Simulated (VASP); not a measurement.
## Mo2C under changes of volume

One of the cells (12.757 Å³/atom); the others are scaled copies at fixed shape and fractional positions:

```
Mo C
1.0
     3.07629    0.00000    0.00000
    -1.53814    2.66414    0.00000
     0.00000    0.00000    4.66968
Mo C
2 1
Cartesian
  1.5381 0.8880 3.5033
  0.0000 1.7761 1.1663
  0.0000 0.0000 2.3348
```

The cell comes from a database or a generator and needn't be the stable form of this composition.

```yaml
Program: VASP 6.6.1
Functional: PBEsol
Potentials_or_basis: VASP PAW PBE potentials, release 64 (Mo_sv, C)
Cutoff: 520 eV
k_mesh: 10 × 10 × 6
Occupations: fermi-dirac, width 0.05 eV
Spin: no spin polarisation
```

| volume (Å³/atom) | energy over the lowest point (meV/atom) | pressure (GPa) | largest force (eV/Å) |
| --- | --- | --- | --- |
| 11.757 | 25.29 | 15.7 | 0.596 |
| 12.007 | 6.89 | 7.9 | 0.346 |
| 12.257 | 0.00 | 0.9 | 0.115 |
| 12.757 | 16.16 | -10.9 | 0.296 |
| 13.007 | ? | ? | ? |
| 13.257 | 65.69 | -20.5 | 0.647 |

**Question.** What does the run at 13.007 Å³/atom give?

**Answer.** Energy over the lowest point 37.19 meV/atom; pressure -16.0 GPa; largest force 0.478 eV/Å.

Worked out: A Birch-Murnaghan fit of order 3 (a polynomial in V^(-2/3)) to the other rows has its minimum at 12.29 Å³/atom with B0 = V·E''(V) = 320 GPa and B' = 4.3 at fixed shape and positions, which overstates the stiffness. It gives 37.19 meV/atom at 13.007 Å³/atom, against the run's 37.19, and -dE/dV = -16.0 GPa, against -16.0.

Energies are extrapolated to zero smearing.

Caveats: the PAW data sets were made with another functional, which shifts forces and pressure a little.

Time and hardware: 6 timed runs behind this (PBEsol equation of state; inputs of 3 atoms) needed 34 to 53 s of wall time each (median 41 s), on one MPI rank of Intel Xeon Platinum 8488C (Sapphire Rapids). Launch command: `mpirun -np 1 vasp_std > vasp.out`. The hosts were shared with other jobs, which can slow a run.
